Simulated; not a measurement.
**NaSbF$_{6}$ single point**

The input, for the program (plane waves, PAW):

```yaml
crystal:
  lattice:
    - [0.0, 4.144633, 4.144633]
    - [4.144633, 0.0, 4.144633]
    - [4.144633, 4.144633, 0.0]
  atoms:
    - { symbol: Sb, position: [0.0, 0.0, 0.0] }
    - { symbol: F, position: [0.783, 0.217, 0.217] }
    - { symbol: F, position: [0.217, 0.783, 0.217] }
    - { symbol: F, position: [0.217, 0.783, 0.783] }
    - { symbol: F, position: [0.783, 0.217, 0.783] }
    - { symbol: F, position: [0.217, 0.217, 0.783] }
    - { symbol: F, position: [0.783, 0.783, 0.217] }
    - { symbol: Na, position: [0.5, 0.5, 0.5] }
  symmetry: { tolerance: 0.0003 }
kpoints:
  mp_grid: { grid: [6, 6, 6], shift: [0, 0, 0] }
  band_path:
    path:
      - [0.0, 0.0, 0.0]
      - [0.5, 0.0, 0.5]
      - [0.625, 0.25, 0.625]
      - [0.375, 0.375, 0.75]
      - [0.0, 0.0, 0.0]
      - [0.5, 0.5, 0.5]
      - [0.5, 0.25, 0.75]
      - [0.5, 0.0, 0.5]
    npoints: 10
magnetization:
  spin_polarized: false
scf:
  occupations: { method: fermi_dirac }
  lower_state_search: "off"
  max_iter: 200
hamiltonian:
  pseudopotentials: { kind: paw }
  xc: r2scan
basis:
  ecutwfc: 500
  fft_grid_basis: typed
output:
  forces: true
  stress: true
  eigenvalues: true
  bader: true
  populations: true
  elf: true
  write_potential: true
  volumetric_format: npy
  dos:
    e_range: [-12, 8]
    de: 0.05
    projected: { site_lists: { F: [F], Na: [Na], Sb: [Sb] } }
checkpoint:
  read: saved_state
```

Launched with:

```sh
dft run input.yaml --threads 1 --pin off --max-ram 2560MiB --backend cpu --events-out ev --progress --plain --runs-dir out
```

The saved state is an earlier solution for the same cell, perhaps on another mesh. 

Parts of the output:

```
Pseudopotentials: kind: paw
Pseudopotential: Sb, paw, valence charge 15, recommended cutoff 500 eV (meta_gga), Sb.paw
Pseudopotential: F, paw, valence charge 7, recommended cutoff 500 eV (meta_gga), F.paw
Pseudopotential: Na, paw, valence charge 9, recommended cutoff 500 eV (meta_gga), Na.paw
Functional definition: r2SCAN
  exchange = r2scan_x(k0 = k0, k1 = k1, a1 = a1)
  correlation = r2scan_c
Crystal: 8 atoms, lattice volume = 142.393 Å³
Basis set: ecut = 500 eV, 3695 PW (Γ), exchange–correlation on 180×180×180 points (64 copies of the dense FFT grid, shifted against one another)
Bands: 41, of which v1, the nominal top of the filled ones, is band 33 counted from 1 (32 counted from 0)
Symmetry: 48 space group operations
Space group: Fm-3m (ITA 225), of the structure as read, at distance tolerance 1.6e-3 Å
k-points: 16 of 216
Initial density: read from a saved state, or passed on in memory by an earlier SCF of this step, an earlier step, the calling program or the single point that the run made first
Functional: x = r2scan, c = r2scan; τ floored in thin density (d = 2e-4 eV/Å³)
SCF iter   1: F=-12849.7749 eV  Δρ=9.60e-4  dr2=4.95e-4  dr2_τ=4.99e-4
SCF iter   2: F=-12849.7753 eV  Δρ=4.89e-4  dr2=1.22e-4  dr2_τ=1.22e-4
SCF iter   3: F=-12849.7754 eV  Δρ=5.42e-5  dr2=4.21e-6  dr2_τ=1.07e-6
SCF iter   4: F=-12849.7755 eV  Δρ=1.41e-5  dr2=1.06e-7  dr2_τ=7.10e-8
SCF iter   5: F=-12849.7755 eV  Δρ=3.65e-6  dr2=9.14e-9  dr2_τ=3.23e-9
Free energy (F): -12849.7755 eV
Harris-Foulkes:  -12849.7755 eV  (|F-HF|=4.29e-8)
Internal energy: -12849.7755 eV  (E = F + TS)
E sigma→0 (E₀):  -12849.7755 eV
Fermi energy:    1.5983 eV
--- Per-component energies (eV) ---
  E_band       = -959.1724
  E_kinetic    = 1591.5079
  E_local      = -9059.8271  (includes V_loc(G=0)·N_el)
  E_nonlocal   = 933.8679
  E_hartree    = 3687.0392
  E_xc         = -639.2441
  E_vxc        = -855.8228  (∫ρ·V_xc dr)
  E_paw        = -6107.4009  (= ΣΔE_a)
  E_vpaw       = -1007.0541  (= ΣTr[D̂ρ^β])
  E_aug_tail   = 0.0063  (compensation charges beyond the density's cutoff)
  E_vtau       = 64.0646  (kinetic-family band-sum trace: ∫τ·v_τ [+ j·A + Jᵃ·Aᵃ] dr)
  E_ewald      = -3256.0161
  E_core_change = 0.2914  (= ΣΔE_core)
  E_smearing   =  0.0000  (= −TS)
--- Forces (eV/Å), atoms counted from 1 ---
  atom   1  Sb     0.0000     0.0000     0.0000
  atom   2  F      3.4873     0.0000     0.0000
  atom   3  F      0.0000     3.4873     0.0000
  atom   4  F     -3.4873     0.0000     0.0000
  atom   5  F      0.0000    -3.4873     0.0000
  atom   6  F      0.0000     0.0000     3.4873
  atom   7  F      0.0000     0.0000    -3.4873
  atom   8  Na     0.0000     0.0000     0.0000
--- Stress (GPa, compression-positive) ---
       12.8275       0.0000       0.0000
        0.0000      12.8275       0.0000
        0.0000       0.0000      12.8275
  P = ⅓ Tr σ = 12.8275 GPa (128.275 kbar)
```

Origin: a database entry at a rescaled volume. Caveats: the exchange-correlation potential is rough where the density is thin; forces this large suggest misplaced atoms in the database entry; atoms or cell far from equilibrium.

Q: What did the run cost?

A: Run time, from a saved density: 55 s on 1 thread of Intel(R) Xeon(R) 6975P-C (Granite Rapids), with other jobs on the host, peak memory 0.93 GiB.
